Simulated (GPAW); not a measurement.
## Ga2Cu in GPAW: convergence with basis set

Input of the first run (basis set lcao:sz(dzp)); the others differ in this setting and in those tied to it:

run.py

```python
from ase.dft.bandgap import bandgap
from ase.io import read, write
from gpaw import GPAW

atoms = read('POSCAR')

calc = GPAW(mode='lcao',
            h=0.16,
            basis='sz(dzp)',
            xc='RPBE',
            kpts={'size': (7, 7, 4), 'gamma': True},
            occupations={'name': 'fermi-dirac', 'width': 0.05},
            convergence={'density': 1e-05, 'energy': 1e-05},
            maxiter=100,
            txt='gpaw.txt')
atoms.calc = calc
energy = atoms.get_potential_energy()
forces = atoms.get_forces()
calc.write('gs.gpw')
write('result.traj', atoms)
print(f'Energy: {energy:.6f} eV')
print('Forces (eV/A):')
print(forces.round(4))
print('Fermi level:', round(calc.get_fermi_level(), 4), 'eV')
print(f'Gap: {bandgap(calc)[0]:.4f} eV, direct: {bandgap(calc, direct=True)[0]:.4f} eV')
```

Contents of POSCAR:

```
Ga2Cu
1.0
    2.8300000000      0.0000000000      0.0000000000
    0.0000000000      2.8300000000      0.0000000000
    0.0000000000      0.0000000000      5.8390000000
Ga Cu
2 1
Direct
    0.5000000000      0.5000000000      0.7050000000
    0.5000000000      0.5000000000      0.2950000000
    0.0000000000      0.0000000000      0.0000000000
```

Potentials or basis: the program's PAW data sets (release 1.2.1) made for this functional, lcao:sz(dzp).

Run with:

```bash
$ OMP_NUM_THREADS=1 python run.py
```

Hardware: 1 thread of Arm Neoverse V1, with other jobs on the host.

Problem. The values tried are lcao:sz(dzp), lcao:szp(dzp), lcao:dz(dzp), lcao:dzp, fd, pw, loosest first. From which on does the largest force stay within 0.005 eV/Å of the tightest run that finished?

Solution. From fd on.

| basis set | energy less the tightest run, at zero smearing (meV/atom) | largest force (eV/Å) | SCF cycles | CPU time (s) | peak memory (GiB) |
| --- | --- | --- | --- | --- | --- |
| lcao:sz(dzp) | 545.66 | 0.511 | 11 | 66 | 0.2 |
| lcao:szp(dzp) | 243.55 | 0.965 | 11 | 270 | 0.22 |
| lcao:dz(dzp) | 243.18 | 0.768 | 11 | 94 | 0.2 |
| lcao:dzp | 150.34 | 0.916 | 11 | 330 | 0.24 |
| fd | -23.03 | 0.983 | 15 | 69 | 0.33 |
| pw | 0.00 | 0.983 | 12 | 17 | 0.16 |

Not settled before the last step: the energy (to 1 meV/atom). The tightest run that finished is the yardstick and may itself not be fully converged.
